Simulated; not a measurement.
A sound run on GdGe (Cmcm), total moment held at 21.92 μB (DFT, PBE, PAW with the program's default frozen-core files, scalar-relativistic):

```yaml
crystal:
  lattice:
    - [2.1467476083, -5.4358715567, 0.0]
    - [2.1467476083, 5.4358715567, 0.0]
    - [0.0, 0.0, 4.00180246]
  atoms:
    - { symbol: Gd, position: [0.14087884, 0.85912116, 0.75], spin: 10.96 }
    - { symbol: Gd, position: [0.85912116, 0.14087884, 0.25], spin: 10.96 }
    - { symbol: Ge, position: [0.41955526, 0.58044474, 0.75] }
    - { symbol: Ge, position: [0.58044474, 0.41955526, 0.25] }
magnetization:
  spin_polarized: true
  initial_magnetization: 21.92
  spin_locking: { lock_magnetization: hard }
kpoints:
  mp_grid: { grid: [6, 6, 6] }
scf:
  occupations: { method: fermi_dirac, width: 0.03 }
hamiltonian:
  xc: pbe
  pseudopotentials: { kind: paw }
output:
  forces: true
  stress: true
  eigenvalues: true
```

It converged in 12 iterations. Site moments (μB): Gd1 8.02, Gd2 8.02, Ge3 0.76, Ge4 0.76. Cell moment 21.92 μB. Pressure 16.35 GPa.

The input is then changed, output keys apart:

```diff
-    - { symbol: Ge, position: [0.41955526, 0.58044474, 0.75] }
-    - { symbol: Ge, position: [0.58044474, 0.41955526, 0.25] }
+    - { symbol: Ge, position: [0.41955526, 0.58044474, 0.75], spin: 3.0 }
+    - { symbol: Ge, position: [0.58044474, 0.41955526, 0.25], spin: 3.0 }
-  initial_magnetization: 21.92
-  spin_locking: { lock_magnetization: hard }
+  convergence: { dr2_threshold: 1.0e-09 }
+  dispersion: d3bjatm
```

Problem. How does the run end?

Solution. The calculation finished and met its thresholds. Free energy -27259.4793 eV against -27248.3851 eV (not comparable, since the functional, the files or the filling changed), cell moment 14.61 μB, pressure -1.68 GPa.
```
Warning: where an SCF of this run starts from atoms to list the orders of its open shells, Gd (sites 0, 1, from 0) starts with 6.64 μB on its 4f shell and 0.64 μB on its 5d shell, in the place of the 10.96 μB that the deck gives it: its open shells can hold no more by Hund's first rule. To start from spheres of the given moment, type scf.initial_density.shell_occupations: []
Warning: where an SCF of this run starts from atoms to list the orders of its open shells, Ge (sites 2, 3, from 0) starts with 2.00 μB on its 4p shell, in the place of the 3.00 μB that the deck gives it: its open shells can hold no more by Hund's first rule. To start from spheres of the given moment, type scf.initial_density.shell_occupations: []
Warning: output.stress: scf.convergence.dr2_threshold = 1e-9 eV is looser than the 4e-10 eV advised for a printed stress (1e-10 eV for each atom of the cell: 4). What an SCF threshold leaves in a stress goes as its square root, and in the free energy as the threshold itself, and one threshold admits the most on a small cell: of the crystals measured, under no hybrid functional and no lock of the m …
Engine: dft
Pseudopotentials: kind: paw
Pseudopotential: Gd, paw, valence charge 18, recommended cutoff 420 eV (normal), Gd.paw
Pseudopotential: Ge, paw, valence charge 14, recommended cutoff 420 eV (normal), Ge.paw
Functional definition: PBE
  parameter kappa = 0.804
  parameter beta = 0.06672455060314922
[...]
--- Stress (GPa, compression-positive) ---
       -1.210816      -0.000000       0.000000
       -0.000000      -2.055822       0.000000
        0.000000       0.000000      -1.783842
  P = ⅓ Tr σ = -1.6835 GPa (-16.835 kbar)
--- Band table (eV; the first three rows and the last of 104) ---
  k-point 0 ↑: bands = ["-31.8142", "-31.7728", "-11.0933", "-11.0464", "-10.9829", "-10.9713", "-10.9547", "-10.9487", "-10.9326", "-10.9255", "-10.9076", "-10.8863", "-9.4625", "-9.2569", "-9.2394", "-9.1902", "-9.0854", "-9.0571", "2.4051", "6.2026", "8.6255", "8.6315", "8.6318", "8.6460", "8.6502", "8.6507", "8.6635", "8.6654", "8.6663", "8.6708", "8.6877", "8.6889", "8.6978", "8.7245", "10.41 …
  k-point 1 ↑: bands = ["-31.8100", "-31.7742", "-11.0865", "-11.0379", "-10.9925", "-10.9798", "-10.9595", "-10.9580", "-10.9293", "-10.9194", "-10.9085", "-10.8888", "-9.4350", "-9.2658", "-9.2410", "-9.1826", "-9.1094", "-9.1077", "2.6857", "6.2189", "8.6139", "8.6314", "8.6341", "8.6425", "8.6485", "8.6512", "8.6649", "8.6655", "8.6811", "8.6874", "8.6878", "8.7002", "8.7046", "8.7119", "10.27 …
  k-point 2 ↑: bands = ["-31.7998", "-31.7791", "-11.0663", "-11.0165", "-11.0043", "-11.0039", "-10.9827", "-10.9698", "-10.9220", "-10.9133", "-10.9077", "-10.8952", "-9.3620", "-9.3093", "-9.2194", "-9.2058", "-9.1713", "-9.1707", "3.4786", "5.7914", "8.5936", "8.6188", "8.6299", "8.6434", "8.6539", "8.6589", "8.6610", "8.6873", "8.6910", "8.7018", "8.7051", "8.7071", "8.7120", "8.7123", "9.466 …
  k-point 51 ↓: bands = ["-28.6702", "-28.6702", "-11.0399", "-11.0399", "-10.9968", "-10.9968", "-10.9935", "-10.9935", "-10.9255", "-10.9255", "-10.9077", "-10.9077", "-7.2597", "-7.2597", "-6.8990", "-6.8990", "-6.7577", "-6.7577", "5.0165", "5.0165", "9.3580", "9.3580", "11.7765", "11.7765", "13.2628", "13.2628", "13.7184", "13.7184", "13.8200", "13.8200", "13.8312", "13.8312", "13.9346", "13. …
```

Cost: of two timed runs behind this (inputs of 4 atoms), the shorter took 25 s of wall time and the longer 30 s, on 2 threads of Arm Neoverse V1. Launch command: `dft run input.yaml --threads 2 --pin off --max-ram 6144MiB --backend cpu --events-out ev --progress --plain --runs-dir out`. The hosts were shared with other jobs. The program was a development build.
